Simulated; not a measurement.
Relaxed bulk TiAl, space group P4/mmm (No. 123):

```
CELL_PARAMETERS angstrom
2.81056 0.00000 0.00000
0.00000 2.81056 0.00000
0.00000 0.00000 4.06500
ATOMIC_POSITIONS crystal
Ti 0.00000 0.00000 0.00000
Al 0.50000 0.50000 0.50000
```

Computed with DFT r2SCAN, scalar-relativistic, plane waves, PAW. Cutoff 500 eV, k spacing 0.19 to 0.25 Å⁻¹, dipole correction; no spin polarisation.

Slabs with different planes and terminations (top/bottom plane) are cut from it in 1×1 cells and relaxed. Each holds whole formula units counted by Ti and an excess Δn of Al (negative: a deficit); ΔE is its energy over those formula units in the bulk and the excess in the standard state of Al. The formation energy of TiAl is -0.906 eV a formula unit (uncorrected), so Δμ(Al) runs from -0.906 eV to 0 if no other compound intervenes.

| slab | A (Å²) | Δn(Al) | ΔE (eV) |
| --- | --- | --- | --- |
| (101) TiAl/TiAl, Ti5Al5 | 13.89 | 0 | 3.252 |
| (001) Al/Al, Ti3Al4 | 7.90 | +1.00 | 1.322 |
| (001) Ti/Al, Ti3Al3 | 7.90 | 0 | 2.285 |
| (100) Ti/Al, Ti4Al4 | 11.42 | 0 | 3.124 |
| (100) Ti/Ti, Ti4Al3 | 11.42 | -1.00 | 4.327 |
| (100) Al/Al, Ti4Al5 | 11.42 | +1.00 | 1.927 |
| (001) Ti/Ti, Ti3Al2 | 7.90 | -1.00 | 3.290 |

Question: Work out each slab's surface energy at the Al-rich and Al-poor ends.

Answer: γ = [ΔE − Δn·Δμ(Al)]/(2A) × 16.02 J/m² per eV/Å², the mean of both faces:

```csv
slab,Al-rich (J/m²),Al-poor (J/m²)
"(101) TiAl/TiAl, Ti5Al5",1.88,1.88
"(001) Al/Al, Ti3Al4",1.34,2.26
"(001) Ti/Al, Ti3Al3",2.32,2.32
"(100) Ti/Al, Ti4Al4",2.19,2.19
"(100) Ti/Ti, Ti4Al3",3.03,2.40
"(100) Al/Al, Ti4Al5",1.35,1.99
"(001) Ti/Ti, Ti3Al2",3.34,2.42
```

Question: Does the lowest surface change with the conditions?

Answer: Yes: among these slabs (001) Al/Al, Ti3Al4 is lowest at the Al-rich end and (101) TiAl/TiAl, Ti5Al5 at the Al-poor end. Their lines cross where (ΔE − Δn·Δμ)/A is equal, at Δμ(Al) = -0.53 eV, with γ = 1.88 J/m²; near there (100) Al/Al, Ti4Al5 lies lower still.

Only the planes named were cut, so another facet can lie lower still. Reconstructions in larger cells weren't sought.

Run times: 20 of the runs behind this took 4.1 s to 11 min of wall time each (median 91 s), on 1 to 4 threads of various AMD EPYC, Arm Neoverse and Intel Xeon processors (where recorded). Among them: r2SCAN single point (10 runs, 2 to 10 atoms), 7.3 s to 2.4 min each on one thread; r2SCAN cell relaxation (2 atoms), 1.8 min on one thread; r2SCAN relaxation (7 runs, 5 to 10 atoms), 66 s to 11 min each on one thread. Each time covers all that its run computed. Some hosts were shared with other jobs. The program was a development build.
